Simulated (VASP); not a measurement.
A run of VASP 6.6.1 is set up as follows.

Contents of INCAR:

```
ALGO = Normal
EDIFF = 1E-6
ENCUT = 520
GGA = PS
ISIF = 2
ISMEAR = 0
LASPH = T
LCHARG = F
LREAL = F
LWAVE = F
NBANDS = 15
NELM = 100
PREC = Accurate
SIGMA = 0.01
```

Contents of KPOINTS:

```
k-points
0
Gamma
  6 6 6
```

File POSCAR:

```
YN
1.0
    0.0000000000      2.6479930000      2.6479930000
    2.6479930000      0.0000000000      2.6479930000
    2.6479930000      2.6479930000      0.0000000000
Y N
1 1
Direct
    0.0000000000      0.0000000000      0.0000000000
    0.7500000000      0.7500000000      0.7500000000
```

Potentials or basis: VASP PAW PBE potentials, release 64 (Y_sv, N).

Launch:

```bash
$ cat potpaw_PBE.64/Y_sv/POTCAR potpaw_PBE.64/N/POTCAR > POTCAR
$ mpirun -np 1 vasp_std > vasp.out
```

(1) Predict the pressure.

(2) Estimate the band gap on the k mesh.

Results:

(1) -4.5 GPa.

(2) 1.93 eV, indirect (least direct gap 2.15 eV).

Caveat: the PAW data sets were made with another functional, which shifts forces and pressure a little.

Timing: the PBEsol single point behind this (2 atoms in its input) took 7.8 s on one MPI rank of Intel Xeon Platinum 8488C (Sapphire Rapids). The host was shared, so the time is rough.
